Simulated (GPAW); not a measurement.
Runs of GPAW 26.7.0 on CuI (Marshite). The structure is cubic, space group F-43m (No. 216). The conventional cell has a = 6.063 Å, b = 6.063 Å, c = 6.063 Å, α = 90.00°, β = 90.00°, γ = 90.00°. I (site symmetry -43m) is surrounded by 4 Cu at 2.63 Å. Cu (site symmetry -43m) has 4 I at 2.63 Å as nearest neighbours. 

```csv
task,level,potentials or basis,cell,optimizer,fmax,max steps,target pressure,convergence,gap on the mesh (eV),pressure (GPa)
relaxation of cell and atoms,PBEsol,"PAW data sets generated in the run's folder for this functional, pw",relaxed to 10 GPa,BFGS,0.02 eV/Å,60,10 GPa,density=1e-05 forces=0.0001,1.58,10.0
relaxation of cell and atoms,PBEsol,"PAW data sets generated in the run's folder for this functional, pw",relaxed to 30 GPa,BFGS,0.02 eV/Å,60,30 GPa,density=1e-05 forces=0.0001,1.80,30.0
relaxation of cell and atoms,PBEsol,"PAW data sets generated in the run's folder for this functional, pw",relaxed,BFGS,0.02 eV/Å,60,-,density=1e-05 forces=0.0001,(a),0.0
relaxation of cell and atoms,PBEsol,"PAW data sets generated in the run's folder for this functional, pw",relaxed to 2 GPa,BFGS,0.02 eV/Å,60,2 GPa,density=1e-05 forces=0.0001,1.25,1.9
```

Alike in all rows: no spin polarisation; k mesh 8 × 8 × 8; cutoff (eV) 600; smearing fermi-dirac 0.05 eV.

Fill in the values left out.

(a) 1.15.

Caveats: with this Cu data set, volumes or pressures lay over 1.5 % or 2 GPa off other programs in two to four cells of ten; the real-space grid changes only in steps as the cell moves; spin-orbit coupling is left out, which moves the levels of the heavy elements.

A k mesh can miss the band edges, and the runs leave out spin-orbit coupling on I.

Runs at the PBE level aren't shown here.

Run times: 4 timed runs behind this (PBEsol cell relaxation; inputs of 2 atoms) took 74 s to 2 min of wall time each, on one thread of Intel Xeon Platinum 8259CL (Skylake/Cascade Lake). The hosts were shared with other jobs, which can slow a run.
